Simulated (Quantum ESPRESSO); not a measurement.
Input of a Quantum ESPRESSO 7.5 run:

pw.in

```
&CONTROL
  calculation = 'scf'
  prefix = 'pwscf'
  outdir = './tmp'
  pseudo_dir = './pseudo'
  tprnfor = .true.
  disk_io = 'nowf'
/
&SYSTEM
  ibrav = 0
  nat = 2
  ntyp = 2
  ecutwfc = 70
  nbnd = 15
  input_dft = 'pbe0'
  occupations = 'smearing'
  smearing = 'fd'
  degauss = 0.00367493
  nqx1 = 6
  nqx2 = 6
  nqx3 = 6
  ecutfock = 140
/
&ELECTRONS
  conv_thr = 1d-07
  electron_maxstep = 120
  mixing_beta = 0.5
  adaptive_thr = .true.
/
ATOMIC_SPECIES
Se    78.9710 Se_ONCV_PBE-1.2.upf
Ge    72.6300 Ge_ONCV_PBE-1.2.upf
CELL_PARAMETERS angstrom
   0.0000000000    2.8084536552    2.8084536552
   2.8084536552    0.0000000000    2.8084536552
   2.8084536552    2.8084536552    0.0000000000
ATOMIC_POSITIONS crystal
Se     0.5000000000    0.5000000000    0.5000000000
Ge     0.0000000000    0.0000000000    0.0000000000
K_POINTS automatic
6 6 6 0 0 0
```

Potentials or basis: SG15 PBE 1.2.

Launch:

```bash
$ OMP_NUM_THREADS=1 mpirun -n 4 pw.x -nk 4 -in pw.in > pw.out
```

Q: Predict the band gap on the k mesh.

A: 0.62 eV, direct.

 A k mesh can miss the band edges.

Run time: the PBE0 single point behind this (2 atoms in its input) needed 15 min of wall time on 4 MPI ranks of AMD EPYC 7R43 (Zen 3). The host was shared with other jobs, which can slow a run.
